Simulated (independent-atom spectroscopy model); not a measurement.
**Electron backscattering and penetration of YB₂**

Material: YB₂, density 5.046 g/cm³ (from a cell in the Crystallography Open Database). Monte Carlo simulation with 6000 electron tracks, free-atom Dirac elastic cross sections and the Joy-Luo stopping power; no straggling, secondaries or channelling.

Beam tilt 30° from the normal.

| beam (keV) | backscatter coefficient | mean exit energy / beam energy | depth holding 99 % of tracks (nm) | median deposition depth (nm) | radius holding 90 % of exits (nm) |
| --- | --- | --- | --- | --- | --- |
| 7 | 0.33 | 0.70 | 320 | 95 | 180 |
| 15 | 0.34 | 0.71 | 1100 | 330 | 640 |
| 30 | 0.35 | 0.71 | 3500 | 1000 | 2100 |

Run: 1.4 s of CPU time on 1 thread of Intel(R) Xeon(R) Processor @ 2.60GHz (shared host), peak memory 0.87 GiB.
